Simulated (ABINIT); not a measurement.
Set up this calculation in ABINIT 10.8.3 (patched build), as the native input.

| Property | Result |
| --- | --- |
| Task | single point |
| Functional | PBE |
| Potentials or basis | PseudoDojo NC SR PBE v0.4.1 standard |
| Cutoff | 952 eV |
| k mesh | 8 × 8 × 9 |
| Occupations | fermi-dirac, width 0.05 eV |
| Spin | no spin polarisation |

LiO:

```xyz
2
Lattice="2.6716 0.0000 0.0000 0.0000 2.6716 0.0000 0.0000 0.0000 2.1319" Properties=species:S:1:pos:R:3 pbc="T T T"
O     1.3358    1.3358    1.0659
Li    0.0000    0.0000    0.0000
```

The cell comes from a database or a generator and needn't be the stable form of this composition.

These files were run (other wordings do the same):

run.abi

```
pp_dirpath "./"
pseudos "O.upf, Li.upf"

acell 3*1.0
rprim
     5.0486036529     0.0000000000     0.0000000000
     0.0000000000     5.0486036529     0.0000000000
     0.0000000000     0.0000000000     4.0286731100
ntypat 2
znucl 8 3
natom 2
typat 1 2
xred
     0.5000000000     0.5000000000     0.5000000000
     0.0000000000     0.0000000000     0.0000000000

ecut 35.0

kptopt 1
ngkpt 8 8 9
nshiftk 1
shiftk 0.0 0.0 0.0

ixc 11

nband 9
occopt 3
tsmear 0.05 eV

nstep 100
tolvrs 1.0e-10

iomode 3
prtwf 0
prtden 0
prteig 0
prtebands 0
enunit 2
```

Potentials or basis: PseudoDojo NC SR PBE v0.4.1 standard.

Launch:

```bash
$ mpirun --bind-to none -np 4 abinit run.abi > log 2>&1
```

It gave:

The band gap on the k mesh is none (metal or under the smearing width) and the valence electrons inside the program's atomic spheres are O 5.89; Li 2.34.

Caveat: an odd number of electrons without spin polarisation forces a metal; a magnetic or distorted state may lie lower.

It took 4.2 s on 4 MPI ranks on Arm Neoverse V2 (shared host), peak memory 0.24 GiB a rank.
